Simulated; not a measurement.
## Computed properties of Li3Sb (Fm-3m)

All numbers come from an electronic-structure code. The values are computed, non-magnetic, and not measurements.

Li3Sb (started from an entry of an open crystallographic database), relaxed with r2SCAN. Around Li lie 4 Li at 2.83 Å and 4 Sb at 2.83 Å; around Li lie 8 Li at 2.83 Å and 6 Sb at 3.27 Å; around Sb lie 14 Li at 2.83–3.27 Å.

Space group Fm-3m (No. 225). a = 6.543 Å, b = 6.543 Å, c = 6.543 Å, α = 90.00°, β = 90.00°, γ = 90.00°

| atom | site | symmetry | x | y | z |
| --- | --- | --- | --- | --- | --- |
| Li | 8c | -43m | 0.2500 | 0.7500 | 0.7500 |
| Li | 4b | m-3m | 0.5000 | 0.0000 | 0.0000 |
| Sb | 4a | m-3m | 0.0000 | 0.0000 | 0.0000 |

Relaxed lattice by functional, symmetry kept:

| functional | k mesh | a (Å) | volume (Å³/atom) |
| --- | --- | --- | --- |
| PBE | 6×6×6 | 6.550 | 17.56 |
| r2SCAN | 6×6×6 | 6.543 | 17.51 |
| PBEsol | 6×6×6 | 6.488 | 17.07 |
| LDA | 6×6×6 | 6.381 | 16.24 |
| HSE06 | 4×4×4 | 6.517 | 17.30 |

Band edges at fixed r2SCAN geometry:

| level | k mesh | gap (eV) | kind | edges | least direct gap (eV) |
| --- | --- | --- | --- | --- | --- |
| LDA | 8×8×8 | 0.73 | indirect | K–Γ (0.81) → X | 2.25 |
| PBE | 8×8×8 | 0.71 | indirect | K–Γ (0.80) → X | 2.31 |
| PBE+SOC | 8×8×8 | 0.52 | indirect | Γ → X | 2.11 |
| r2SCAN | 8×8×8 | 1.10 | indirect | K–Γ (0.81) → X | 3.01 |
| r2SCANh | 6×6×6 | 1.47 | indirect | K–Γ (0.81) → X | 3.42 |
| HSE06 | 6×6×6 | 1.19 | indirect | K–Γ (0.81) → X | 3.04 |
| HSE06+SOC | 4×4×4 | 0.98 | indirect | Γ → X | 2.84 |
| DDH-PBE0 | 6×6×6 | 1.12 | indirect | K–Γ (0.81) → X | 2.83 |
| PBE0 | 6×6×6 | 1.79 | indirect | K–Γ (0.81) → X | 3.66 |
| G0W0@PBE (209 empty bands, 120 eV, 4×4×4) | 4×4×4 | 1.31 | – | Γ → X (mesh) | – |
| G0W0@PBE (518 empty bands, 220 eV, 4×4×4) | 4×4×4 | 1.39 | – | Γ → X (mesh) | – |

PBE, PBE+SOC, HSE06+SOC: smearing of 0.02 eV; the others have fixed occupations.
Wave cutoffs: 420 eV, 500 eV (r2SCAN, r2SCANh).
Points off the special ones are mesh points or PBE's searched band edges, reused at the other levels. Set aside, since their points miss a band edge that the other levels read or their mesh is too coarse: LC-ωPBE.
The G0W0 gap is PBE's gap over the path plus the quasiparticle shift read on the mesh. G0W0 values are finite-basis, finite-mesh values.

With HSE06 the valence top lies at K–Γ (0.81 of the way from K) and the conduction bottom at X, 1.19 eV higher; the smallest vertical gap, at Γ, is 3.04 eV. Spin-orbit coupling changes the PBE gap by -0.19 eV, to 0.52 eV; at Γ the threefold valence level splits into a fourfold and a twofold level 0.63 eV apart, the fourfold one on top.

Taking G0W0@PBE (518 empty bands, 220 eV, 4×4×4), 1.39 eV, as the yardstick (a computed one, not at the basis limit), r2SCANh comes nearest, +0.08 eV off, at about 40 times r2SCAN's cost; G0W0 itself took about 60 times r2SCAN's cost. The others: HSE06 -0.20, DDH-PBE0 -0.27, r2SCAN -0.29, PBE0 +0.40, LDA -0.66, PBE -0.68 eV. The yardstick's own error is a tenth of an eV or more. r2SCAN covers 82 % of the step from PBE to HSE06, while HSE06 needs about 25 times r2SCAN's cost (on a coarser mesh). Among these functionals the gap stays indirect.

r2SCAN (ground state on 6×6×6): ε∞: 8.70 in all directions. Born charges, averaged over directions: Li +0.73 to +1.44, Sb -2.90 e. PBE (ground state on 6×6×6): ε∞: 10.15 in all directions. Born charges, averaged over directions: Li +0.71 to +1.46, Sb -2.89 e.

Only the levels marked +SOC include spin-orbit coupling.

The meshes of the hybrids are coarse, so their gaps aren't converged to the digits shown.

Timing: 18 timed runs behind this (inputs of 4 atoms) took 1.4 s to 3.2 min of wall time each (median 20 s), on 2 threads of Arm Neoverse V2. Among them: LDA single point, 1.4 s; PBE relaxation, 2.1 s; LDA relaxation, 2.5 s; r2SCAN relaxation, 4.6 s; PBE0 single point, 84 s; r2SCANh single point, 2.2 min. Launch command: `dft run input.yaml --threads 2 --pin off --max-ram 2211MiB --backend cpu --events-out ev --progress --plain --runs-dir out`. This isn't a like-for-like benchmark. The hosts were shared with other jobs. The program was a development build.
